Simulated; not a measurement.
# TaS2 (P6_3/mmc): probes of nuclei, edges and cores

Aim: for TaS2 (P6_3/mmc) in the cell below, make these runs: field gradients and densities at the nuclei; the cell as listed in the source, atoms relaxed.

Method: DFT PBE, scalar-relativistic, plane waves, PAW.

The runs add the D3(BJ) dispersion term to the functional named.

## Step 1: The system as given

Symmetry: P6_3/mmc, No. 194, hexagonal system. The conventional cell has a = 3.298 Å, b = 3.298 Å, c = 11.748 Å, α = 90.00°, β = 90.00°, γ = 120.00°. Ta (site symmetry -6m2) has 6 S at 2.47 Å as nearest neighbours. Around S (site symmetry 3m) lie 3 Ta at 2.47 Å.

Structure file:

```
Ta S
1.0
     3.29795    0.00000    0.00000
    -1.64897    2.85611    0.00000
     0.00000    0.00000   11.74758
Ta S
2 4
Direct
  0.00000 0.00000 0.25000
  0.00000 0.00000 0.75000
  0.33333 0.66667 0.11648
  0.66667 0.33333 0.61648
  0.33333 0.66667 0.38352
  0.66667 0.33333 0.88352
```

This cell comes from an earlier session at PBE: 18.442 Å³/atom at -0.01 GPa, on a 10×10×4 mesh.

## Step 2: Field gradients and densities at the nuclei

The input, input.yaml:

```yaml
crystal:
  lattice:
    - [3.297948897, 0.0, 0.0]
    - [-1.6489744485, 2.8561075251, 0.0]
    - [0.0, 0.0, 11.7475801362]
  atoms:
    - { symbol: Ta, position: [0.0, 0.0, 0.25] }
    - { symbol: Ta, position: [0.0, 0.0, 0.75] }
    - { symbol: S, position: [0.3333333333, 0.6666666667, 0.1164828735] }
    - { symbol: S, position: [0.6666666667, 0.3333333333, 0.6164828735] }
    - { symbol: S, position: [0.3333333333, 0.6666666667, 0.3835171265] }
    - { symbol: S, position: [0.6666666667, 0.3333333333, 0.8835171265] }
basis:
  ecutwfc: 420
  ecutrho_ratio: 4
kpoints:
  mp_grid: { grid: [10, 10, 4] }
hamiltonian:
  xc: pbe
  dispersion: d3bj
scf:
  occupations: { method: gaussian, width: 0.05 }
output:
  forces: true
  stress: true
  eigenvalues: true
  efg:
    contact_densities: true
    quadrupole_moments_barn: { S: -0.0694, Ta: 3.17 }
```

On the command line:

```
$ dft run input.yaml --threads 4 --pin off --max-ram 10240MiB --backend cpu --events-out ev --progress --plain --runs-dir out
```

The log of the run:

```text
Warning: RAYON_NUM_THREADS=4 ignored (pool sized by the plan → 4); use --threads N
Ta: output.efg is read without spin–orbit coupling, which moves field gradients at and beside such atoms by some per cent and up to a factor of two; PAW files take it under magnetization.noncollinear and magnetization.spin_orbit
Engine: dft, x86_64-unknown-linux-gnu
Pseudopotentials: kind: paw
Pseudopotential: Ta, paw, valence charge 13, recommended cutoff 420 eV (normal), Ta.paw
Pseudopotential: S, paw, valence charge 6, recommended cutoff 420 eV (normal), S.paw
Functional definition: PBE
  parameter kappa = 0.804
  parameter beta = 0.06672455060314922
  exchange = pbe_x(kappa = kappa, mu = beta*pi^2/3)
  correlation = pbe_c(beta = beta)
Crystal: 6 atoms, lattice volume = 110.654 Å³
Basis set: ecut = 420 eV, 2187 PW (Γ), exchange–correlation on 48×48×160 points (8 copies of the dense FFT grid, shifted against one another)
Bands: 31, of which v1, the nominal top of the filled ones, is band 25 counted from 1 (24 counted from 0)
Symmetry: 24 space group operations
Space group: P63/mmc (ITA 194), of the structure as read, at distance tolerance 4.8e-5 Å
k-points: 42 of 400
Non-local potential: Ta, projectors of the file, l = 0: 3, l = 1: 2, l = 2: 2, l = 3: 1
Non-local potential: S, projectors of the file, l = 0: 2, l = 1: 2, l = 2: 2
PAW form: soft (Blöchl's): semilocal exchange-correlation on the pseudo side does not see the compensation charge
PAW one-centre angular grid: Ta, 590 points (default); XC on 64 Gauss nodes
PAW one-centre angular grid: S, 110 points (default); XC on 64 Gauss nodes
Initial density: superposition of atomic densities (neutral atoms: chi_scale 0, normalization atom), corrected by the library's trained network
Initial wavefunctions: pseudopotential atomic-orbital guess
Functional: x = pbe(κ = 0.804, μ = 0.2195149727645171), c = pbe(β = 0.06672455060314922)
SCF iter   1: F=—  HF=-23481.494704 eV  |F-HF|=—  |Δ(HF+E_count)|=         —  Δρ=3.44e-3  dr2=4.00e-3  ethr=1.77e-3  ⟨swp⟩=6.0  Hψ=5924  notcnv=0  defer=6
preconditioner: auto → Kerker (q_TF=auto, 2.390 Å⁻¹)  [metal: Δε(μ)=0.032 eV  Ē_g=8.299 eV  σ=0.050 eV  W_gap=0.35  n_scr=26 (ndim 8)  ℏωp=20.6 eV  f_vac=0.003  D(μ)=6.18/eV (n_scr^D=64)]
SCF iter   2: F=—  HF=-23481.499697 eV  |F-HF|=—  |Δ(HF+E_count)|=   4.99e-3  Δρ=2.02e-3  dr2=1.48e-3  ethr=8.00e-6  ⟨swp⟩=2.0  Hψ=2552  notcnv=0  defer=27
SCF iter   3: F=—  HF=-23481.503400 eV  |F-HF|=—  |Δ(HF+E_count)|=   3.70e-3  Δρ=1.70e-4  dr2=9.95e-5  ethr=2.97e-6  ⟨swp⟩=2.0  Hψ=1961  notcnv=0  defer=27
SCF iter   4: F=—  HF=-23481.503311 eV  |F-HF|=—  |Δ(HF+E_count)|=   8.88e-5  Δρ=9.22e-5  dr2=3.65e-5  ethr=1.99e-7  ⟨swp⟩=1.1  Hψ=1250  notcnv=0  defer=27
SCF iter   5: F=—  HF=-23481.503309 eV  |F-HF|=—  |Δ(HF+E_count)|=   2.49e-6  Δρ=2.36e-5  dr2=1.70e-6  ethr=7.29e-8  ⟨swp⟩=2.0  Hψ=1763  notcnv=0  defer=27
SCF iter   6: F=-23481.503310 eV  HF=-23481.503310 eV  |F-HF|=7.49e-8  |Δ(HF+E_count)|=   5.83e-7  Δρ=6.06e-6  dr2=5.96e-8  ethr=2.00e-10  ⟨swp⟩=8.9  Hψ=6296  notcnv=0
SCF 1 converged in 6 iterations: F = -23481.503310 eV  dr2 = 5.96e-8
SCF converged after 6 iterations
Free energy (F): -23481.503310 eV
Harris-Foulkes:  -23481.503310 eV  (|F-HF|=7.49e-8)
Internal energy: -23481.495568 eV  (E = F + TS)
E sigma→0 (E₀):  -23481.499439 eV
Entropy (-TS):   -0.007742 eV (-1.290 meV/atom)
Fermi energy:    10.408699 eV
--- Per-component energies (eV) ---
  E_band       = -343.348253
  E_kinetic    = 1163.331005
  E_local      = -2616.346509  (includes V_loc(G=0)·N_el)
  E_nonlocal   = 142.770295
  E_hartree    = 987.146675
  E_xc         = -827.654375
  E_vxc        = -760.962328  (∫ρ·V_xc dr)
  E_paw        = -19194.754319  (= ΣΔE_a)
  E_vpaw       = -246.438500  (= ΣTr[D̂ρ^β])
  E_aug_tail   = 0.000306  (compensation charges beyond the density's cutoff)
  E_ewald      = -3133.432209
  E_disp       = -2.556437  (pairwise vdW)
  E_smearing   = -0.007742  (= −TS)
  E_closure    = 0.000000  (closes the sum)
  Σ components = -23481.503310   (vs F -23481.503310, Δ=0.00e0)
--- Forces (eV/Å), atoms counted from 1 ---
  atom   1  Ta     0.00000000    -0.00000000     0.00000000
  atom   2  Ta    -0.00000000     0.00000000    -0.00000000
  atom   3  S      0.00000000    -0.00000000     0.00121515
  atom   4  S     -0.00000000     0.00000000     0.00121515
  atom   5  S      0.00000000    -0.00000000    -0.00121515
  atom   6  S      0.00000000     0.00000000    -0.00121515
  max |Σ_I F_I| component: 3.70e-17 eV/Å
--- Stress (GPa, compression-positive) ---
        0.000963       0.000000       0.000000
        0.000000       0.000963      -0.000000
        0.000000      -0.000000      -0.024568
  P = ⅓ Tr σ = -0.0075 GPa (-0.075 kbar)
--- PAW observables at the nuclei: V_zz in 10²¹ V/m², potentials from the cell's mean, atoms counted from 1 ---
  atom   1  Ta V_zz =   -17.314561   η = 0.0000   by run symmetry: allowed   C_q = -1327.1655 MHz
            electrostatic potential = -14488.930228 V   contact ρ = 8154452.851718 e/Å³
  atom   2  Ta V_zz =   -17.314561   η = 0.0000   by run symmetry: allowed   C_q = -1327.1655 MHz
            electrostatic potential = -14488.930228 V   contact ρ = 8154452.851718 e/Å³
  atom   3  S  V_zz =    -2.940319   η = 0.0000   by run symmetry: allowed   C_q = +4.9341 MHz
            electrostatic potential = -1638.322218 V   contact ρ = 19769.714714 e/Å³
  atom   4  S  V_zz =    -2.940319   η = 0.0000   by run symmetry: allowed   C_q = +4.9341 MHz
            electrostatic potential = -1638.322218 V   contact ρ = 19769.714714 e/Å³
  atom   5  S  V_zz =    -2.940319   η = 0.0000   by run symmetry: allowed   C_q = +4.9341 MHz
            electrostatic potential = -1638.322218 V   contact ρ = 19769.714714 e/Å³
  atom   6  S  V_zz =    -2.940319   η = 0.0000   by run symmetry: allowed   C_q = +4.9341 MHz
            electrostatic potential = -1638.322218 V   contact ρ = 19769.714714 e/Å³
--- Band table (eV; the first three rows and the last of 42) ---
  k-point 0: bands = ["-57.4880", "-57.4880", "-24.0241", "-24.0239", "-23.8936", "-23.8936", "-23.8936", "-23.8936", "-4.0049", "-3.5974", "-2.6148", "-1.8932", "3.8978", "5.4429", "7.5473", "7.9404", "7.9404", "8.0039", "8.0039", "9.0773", "9.0773", "9.1360", "9.1360", "10.3931", "10.9279", "12.1452", "13.5332", "13.5332", "13.6416", "13.6416", "13.8179"]
  k-point 1: bands = ["-57.4880", "-57.4880", "-24.0241", "-24.0240", "-23.8936", "-23.8936", "-23.8936", "-23.8936", "-3.9616", "-3.6839", "-2.4865", "-1.9872", "4.0680", "5.1073", "7.9492", "7.9492", "7.9730", "7.9941", "7.9941", "9.0866", "9.0866", "9.1280", "9.1280", "9.7518", "11.3915", "12.0708", "13.5371", "13.5371", "13.6104", "13.6104", "13.8355"]
  k-point 2: bands = ["-57.4880", "-57.4880", "-24.0240", "-24.0240", "-23.8936", "-23.8936", "-23.8936", "-23.8936", "-3.8413", "-3.8413", "-2.2227", "-2.2227", "4.5236", "4.5236", "7.9711", "7.9711", "7.9711", "7.9711", "8.8315", "8.8315", "9.1080", "9.1080", "9.1080", "9.1080", "11.8299", "11.8299", "13.5617", "13.5617", "13.5617", "13.5617", "13.8616"]
  k-point 41: bands = ["-57.4703", "-57.4703", "-24.1605", "-24.1605", "-24.0862", "-24.0862", "-23.9511", "-23.9511", "-1.7910", "-1.7910", "-1.5888", "-1.5888", "5.2655", "5.2655", "5.3926", "5.3926", "6.4683", "6.4683", "6.9047", "6.9047", "7.5289", "7.5289", "8.5571", "8.5571", "10.9858", "10.9858", "13.0932", "13.0932", "14.3202", "14.3202", "15.5119"]
```

Wall time 4.5 s (4 threads of Intel Xeon at 2.70GHz, shared host); peak memory 0.55 GiB.

In short: volume 18.442 Å³/atom, pressure -0.01 GPa, metallic.

```csv
site,Vzz (10²¹ V/m²),η,isotope,CQ (MHz)
Ta1,-17.315,0.00,181Ta,-1327.17
Ta2,-17.315,0.00,181Ta,-1327.17
S3,-2.940,0.00,33S,4.93
S4,-2.940,0.00,33S,4.93
S5,-2.940,0.00,33S,4.93
S6,-2.940,0.00,33S,4.93
```

(Continued in part 2 of 2.)
